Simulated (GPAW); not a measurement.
# SiC (Moissanite 3C) (F-43m) in GPAW: notebook

One crystal, SiC (Moissanite 3C), is run at these levels: PBE, PBE0; tasks: single point.

Program: GPAW 26.7.0. These are calculated values, not measurements. Logs are shortened: lines on timing, memory, paths and dates and some standing lists are left out, and cuts for length are marked. The log counts tension as positive stress, the text compression.

**Measured values to compare with.**

“Insight into the structural, elastic and electronic properties of a new orthorhombic 6O-SiC polytype”, 2020, pmc:7200658 quotes, for a bulk crystal of SiC: band gap 2.4 eV (indirect).

The results are compared with them further down.

**1. The structure**

Symmetry: F-43m, No. 216, cubic system. Conventional cell: a = 4.358 Å, b = 4.358 Å, c = 4.358 Å, α = 90.00°, β = 90.00°, γ = 90.00°. Around Si (site symmetry -43m) lie 4 C at 1.89 Å. C (site symmetry -43m) has 4 Si at 1.89 Å as nearest neighbours.

**2. Single point, PBE**

run.py reads:

```python
from ase import Atoms
from ase.dft.bandgap import bandgap
from ase.io import write
from ase.units import GPa
from gpaw import GPAW, PW

atoms = Atoms(['Si', 'C'],
              cell=[[0.0, 2.179, 2.179],
                    [2.179, 0.0, 2.179],
                    [2.179, 2.179, 0.0]],
              scaled_positions=[[0.0, 0.0, 0.0],
                                [0.75, 0.75, 0.75]],
              pbc=True)

calc = GPAW(mode=PW(600),
            xc='PBE',
            kpts={'size': (8, 8, 8), 'gamma': True},
            occupations={'name': 'fermi-dirac', 'width': 0.05},
            nbands=11,
            maxiter=120,
            txt='gpaw.txt')
atoms.calc = calc
energy = atoms.get_potential_energy()
forces = atoms.get_forces()
stress = atoms.get_stress()
calc.write('gs.gpw')
write('result.traj', atoms)
print(f'Energy: {energy:.6f} eV')
print('Forces (eV/A):')
print(forces.round(4))
print('Stress (GPa):', (stress / GPa).round(3))
print('Fermi level:', round(calc.get_fermi_level(), 4), 'eV')
print(f'Gap: {bandgap(calc)[0]:.4f} eV, direct: {bandgap(calc, direct=True)[0]:.4f} eV')
```

Potentials or basis: GPAW PAW data sets (gpaw-data 1.2.1), pw.

Started as:

```console
OMP_NUM_THREADS=1 python run.py
```

gpaw.txt:

```text
__  _  _
 | _ |_)|_||  |
 |__||  | ||/\| - 26.7.0

Input parameters:
  mode=PW(ecut=600.0),
  kpts=MonkhorstPack(size=(8, 8, 8), gamma=True),
  maxiter=120,
  nbands=11,
  occupations=Occupations(name='fermi-dirac', width=0.05),
  xc=XC(name='PBE')

Diagonalizing LCAO Hamiltonian
Converting LCAO to pw mode

                 C

       Si

Atoms  # Å, Bohr magnetons
|   | symbol |        x |        y |        z |    initial magnetic moments |
|---|--------|----------|----------|----------|-----------------------------|
| 0 |     Si | 0.000000 | 0.000000 | 0.000000 | ( 0.0000,  0.0000,  0.0000) |
| 1 |      C | 3.268500 | 3.268500 | 3.268500 | ( 0.0000,  0.0000,  0.0000) |

Unit cell  # Å
| periodic |        x |        y |        z |  lengths |    angles |
|----------|----------|----------|----------|----------|-----------|
|      yes | 0.000000 | 2.179000 | 2.179000 | 3.081571 | 60.000000 |
|      yes | 2.179000 | 0.000000 | 2.179000 | 3.081571 | 60.000000 |
|      yes | 2.179000 | 2.179000 | 0.000000 | 3.081571 | 60.000000 |

Number of symmetries: 24
Symmetry operations  # r_c * U_cc + t_c -> r_c
|    | kind |            matrix            |
|----|------|------------------------------|
|  0 |  E   |  1, 0, 0,  0, 1, 0,  0, 0, 1 |
|  1 |  σ   |  1, 0, 0,  0, 0, 1,  0, 1, 0 |
|  2 |  σ   |  1, 0,-1,  0, 1,-1,  0, 0,-1 |
|  3 |  C3  |  1, 0,-1,  0, 0,-1,  0, 1,-1 |
|  4 |  C3  |  1,-1, 0,  0,-1, 1,  0,-1, 0 |
|  5 |  σ   |  1,-1, 0,  0,-1, 0,  0,-1, 1 |
|  6 |  σ   |  0, 1, 0,  1, 0, 0,  0, 0, 1 |
|  7 |  C3  |  0, 1, 0,  0, 0, 1,  1, 0, 0 |
|  8 |  C2  |  0, 1,-1,  1, 0,-1,  0, 0,-1 |
|  9 |  S4  |  0, 1,-1,  0, 0,-1,  1, 0,-1 |
| 10 |  C3  |  0, 0, 1,  1, 0, 0,  0, 1, 0 |
| 11 |  σ   |  0, 0, 1,  0, 1, 0,  1, 0, 0 |
| 12 |  S4  |  0, 0,-1,  1, 0,-1,  0, 1,-1 |
| 13 |  C3  |  0, 0,-1,  0, 1,-1,  1, 0,-1 |
| 14 |  S4  |  0,-1, 1,  1,-1, 0,  0,-1, 0 |
| 15 |  C2  |  0,-1, 1,  0,-1, 0,  1,-1, 0 |
| 16 |  C3  |  0,-1, 0,  1,-1, 0,  0,-1, 1 |
| 17 |  S4  |  0,-1, 0,  0,-1, 1,  1,-1, 0 |
| 18 |  S4  | -1, 1, 0, -1, 0, 1, -1, 0, 0 |
| 19 |  C3  | -1, 1, 0, -1, 0, 0, -1, 0, 1 |
| 20 |  C3  | -1, 0, 1, -1, 1, 0, -1, 0, 0 |
| 21 |  S4  | -1, 0, 1, -1, 0, 0, -1, 1, 0 |
| 22 |  σ   | -1, 0, 0, -1, 1, 0, -1, 0, 1 |
| 23 |  C2  | -1, 0, 0, -1, 0, 1, -1, 1, 0 |

BZ-sampling:
  Number of BZ points: 512
  Number of IBZ points: 29

  Monkhorst-Pack size: [8, 8, 8]
  Monkhorst-Pack shift: [0.0625, 0.0625, 0.0625]

K-points  # in reciprocal-cell coordinates
|     |                                coordinates |     weight |
|-----|--------------------------------------------|------------|
|   0 | (  0.00000000,   0.00000000,   0.00000000) | 0.00195312 |
|   1 | (  0.12500000,   0.12500000,   0.00000000) | 0.01171875 |
|   2 | (  0.12500000,   0.12500000,   0.12500000) | 0.01562500 |
|   3 | (  0.25000000,   0.12500000,   0.12500000) | 0.02343750 |
|   4 | (  0.25000000,   0.25000000,   0.00000000) | 0.01171875 |
|   5 | (  0.25000000,   0.25000000,   0.12500000) | 0.04687500 |
|   6 | (  0.25000000,   0.25000000,   0.25000000) | 0.01562500 |
|   7 | (  0.37500000,   0.25000000,  -0.37500000) | 0.04687500 |
|   8 | (  0.37500000,   0.25000000,   0.12500000) | 0.04687500 |
|   9 | (  0.37500000,   0.25000000,   0.25000000) | 0.04687500 |
| ... |                                            |            |
|  28 | (  0.50000000,   0.50000000,   0.50000000) | 0.00781250 |

Plane wave coefficients: 701
Cutoff: 600.0 eV

Spin-components: 1 (collinear spins)
Bands:           11
Projectors:      10
Spin-degeneracy: 2
Datatype:        complex128

Parallelization:
  kpt:    1
  domain: 1
  band:   1

Density:
  Valence electrons: 8.0
  Components: 1
  Grid points: [18 18 18]
  Charge: 0.0  # |e|

Potential:
  Grid points: [18 18 18]

species:
  Si:
    name:    Silicon
    Z:       14.0
    valence: 4
    core:    10
    charge:  0.0  # [|e|]
    compensation charges:
      type: gauss
      rc: 0.33  # [Å]
      lmax: 2
    cutoffs:
      filter: 1.86  # [Å]
      core: 2.06  # [Å]
    projectors
    | kind |    occ | energy [eV] | rcut [Å] |
    |------|--------|-------------|----------|
    |   3s |  2.000 |     -10.812 |    1.058 |
    |   3p |  2.000 |      -4.081 |    1.058 |
    |    s |        |      16.399 |    1.058 |
    |    p |        |      23.130 |    1.058 |
    |    d |        |       0.000 |    1.058 |

    Using partial waves for Si as LCAO basis

  C:
    name:    Carbon
    Z:       6.0
    valence: 4
    core:    2
    charge:  0.0  # [|e|]
    compensation charges:
      type: gauss
      rc: 0.20  # [Å]
      lmax: 2
    cutoffs:
      filter: 1.14  # [Å]
      core: 1.14  # [Å]
    projectors
    | kind |    occ | energy [eV] | rcut [Å] |
    |------|--------|-------------|----------|
    |   2s |  2.000 |     -13.751 |    0.635 |
    |   2p |  2.000 |      -5.284 |    0.635 |
    |    s |        |      13.461 |    0.635 |
    |    p |        |      21.927 |    0.635 |
    |    d |        |       0.000 |    0.635 |

    Using partial waves for C as LCAO basis

Reference energy: -8913.972366  # eV

eigensolver:
  PPCG
  Converge bands: occupied
  niter=2

density mixing:
  MSR1-Mixer
  Pratt-step length: 0.05
  Maximum mixing coefficient: 0.75
  Old densities: 10
  SVD Regularization: 0.005
  Good broyden scale: 1.0
  Trust region scale: 1.0
  Backstep threshold: 4.0
  History deletion threshold: 6.0
  Fourier metric: weight=20.0, sigma=0.015

occupation numbers:
  Fermi-Dirac:
    width: 0.0500  # eV

poisson solver:
  ecut: 4800.0  # eV

xc functional:
  name: PBE with 2 nearest neighbor stencil

convergence criteria:
- Maximum [total energy] change in last 3 cyles: 0.0005 eV / valence electron
- Maximum integral of absolute [dens]ity change: 0.0001 electrons / valence electron
- Maximum integral of absolute [eigenst]ate change: 4e-08 eV^2 / valence electron
maximum number of iterations: 120

SCF iterations
|iter     | |      energy | eigst |  dens |
|---------|-|-------------|-------|-------|
|iter:   1| |  -16.588372 | -0.16 |       |
|iter:   2| |  -16.212610 | -2.46 | -0.56 |
|iter:   3| |  -14.961574 | -1.01 | -0.61 |
|iter:   4| |  -14.967258 | -2.95 | -1.32 |
|iter:   5| |  -14.970576 | -3.51 | -1.69 |
|iter:   6| |  -14.970642c| -5.51 | -2.68 |
|iter:   7| |  -14.970648c| -6.70 | -3.26 |
|iter:   8| |  -14.970648c| -8.33c| -4.13c|

Converged in 8 steps
Energy contributions relative to reference atoms: (reference = -8913.972366)

Energy contributions:
  Kinetic:          16.273715
  Coulomb:         -13.700814
  Zero:             -0.018484
  External:          0.000000
  Xc:              -17.525065
  Entropy:          -0.000000
  Spinorbit:         0.000000
  ----------------------------
  Free energy:     -14.970648
  Extrapolated:    -14.970648

dipole moment: (-8.048367, -8.048367, -8.048367)  # |e|*Ang

Fermi level: 8.931
Eigenvalues  # (at kpt = [0.000, 0.000, 0.000])
| band index |      eig [eV] | occ [0-2] |
|------------|---------------|-----------|
|          0 |        -7.164 |     2.000 |
|          1 |         8.250 |     2.000 |
|          2 |         8.250 |     2.000 |
|          3 |         8.250 |     2.000 |
|          4 |        14.511 |     0.000 |
|          5 |        15.550 |     0.000 |
|          6 |        15.550 |     0.000 |
|          7 |        15.550 |     0.000 |
|          8 |        22.762 |     0.000 |
|          9 |        22.762 |     0.000 |
|         10 |        24.741 |     0.000 |

Gap: 1.349 eV
Transition (v -> c):
  (s=0, k=0, n=3, [0.00, 0.00, 0.00]) -> (s=0, k=24, n=4, [0.50, 0.50, 0.00])
Direct/indirect transitions are different
Direct gap: 4.542 eV
Transition at: (s=0, k=24, n=3, [0.50, 0.50, 0.00])

Forces  # eV/Ang
|        x |        y |        z |
|----------|----------|----------|
|  0.00000 | -0.00000 |  0.00000 |  # Si   0
| -0.00000 | -0.00000 | -0.00000 |  # C    1

Stress tensor  # eV/Ang^3
|         x |         y |         z |
|-----------|-----------|-----------|
| -0.029533 |  0.000000 | -0.000000 |
|  0.000000 | -0.029533 | -0.000000 |
| -0.000000 | -0.000000 | -0.029533 |

# Writing to gs.gpw (mode='')
```

Run time: 6.5 s. Hardware: 1 thread of Arm Neoverse V1, shared host; peak memory 0.13 GiB.

What came out:

```
Free energy            : -14.9706 eV
Pressure               : 4.7 GPa
Band gap on the k mesh : 1.35 eV, indirect (least direct gap 4.54 eV)
```

Levels at points of the mesh, in eV from the valence-band top:
| k point | band 1 | band 2 | band 3 | band 4 | band 5 | band 6 | band 7 |
| --- | --- | --- | --- | --- | --- | --- | --- |
| (0.00, 0.00, 0.00) | -15.41 | 0.00 | 0.00 | 0.00 | 6.26 | 7.30 | 7.30 |
| (0.50, 0.50, 0.00) | -10.39 | -7.80 | -3.19 | -3.19 | 1.35 | 4.31 | 14.03 |
| (0.50, 0.50, 0.50) | -11.84 | -8.55 | -1.05 | -1.05 | 5.43 | 7.22 | 7.22 |

Caveat: the cutoff is short for stress and forces, so pressures can be off by a GPa or more.

**3. Single point, PBE0**

run.py reads:

```python
from ase.dft.bandgap import bandgap
from ase.io import write
from ase.spacegroup import crystal
from gpaw import GPAW, PW

# Si 4a
# C 4c
atoms = crystal(['Si', 'C'],
                basis=[[0.0, 0.0, 0.0],
                       [0.25, 0.25, 0.25]],
                spacegroup=216, setting=1,  # F-43m
                cellpar=[4.358, 4.358, 4.358, 90.0, 90.0, 90.0],
                primitive_cell=True)

calc = GPAW(mode=PW(600),
            xc='PBE0',
            kpts={'size': (5, 5, 5), 'gamma': True},
            occupations={'name': 'fermi-dirac', 'width': 0.05},
            nbands=9,
            convergence={'density': 1e-05, 'energy': 1e-05},
            maxiter=60,
            txt='gpaw.txt')
atoms.calc = calc
energy = atoms.get_potential_energy()
forces = atoms.get_forces()
calc.write('gs.gpw')
write('result.traj', atoms)
print(f'Energy: {energy:.6f} eV')
print('Forces (eV/A):')
print(forces.round(4))
print('Fermi level:', round(calc.get_fermi_level(), 4), 'eV')
print(f'Gap: {bandgap(calc)[0]:.4f} eV, direct: {bandgap(calc, direct=True)[0]:.4f} eV')
```

Potentials or basis: GPAW PAW data sets (gpaw-data 1.2.1), pw.

Started as:

```console
OMP_NUM_THREADS=1 python run.py
```

Run time: 20 min. Hardware: 1 thread of AMD EPYC 7B13 (Zen 3), shared host; peak memory 0.22 GiB.

Results (log left out):

```yaml
Free_energy: -15.7935 eV
Band_gap_on_the_k_mesh: 3.46 eV, indirect (least direct gap 6.74 eV)
```

Levels at points of the mesh, in eV from the valence-band top:
```csv
k point,band 2,band 3,band 4,band 5
"(0.00, 0.00, 0.00)",0.00,0.00,0.00,8.32
```

Caveat: the k mesh is coarse (spacing up to 0.50 Å⁻¹), so the values aren't converged, least of all with exact exchange; the PAW data sets were made with another functional, which shifts forces and pressure a little; an odd mesh through Γ misses points on the zone boundary, where band edges often lie.

**4. Comparison with measurements**

Step 2. Against the measured gap of SiC, 2.4 eV (indirect; quoted in “Insight into the structural, elastic and electronic properties of a new orthorhombic 6O-SiC polytype”, 2020, pmc:7200658), the calculated 1.35 eV is off by -1.05 eV. The value is that of PBE on a finite k mesh, which can miss the band edges, without temperature or zero-point motion. Semilocal functionals fall short of measured gaps as a rule.
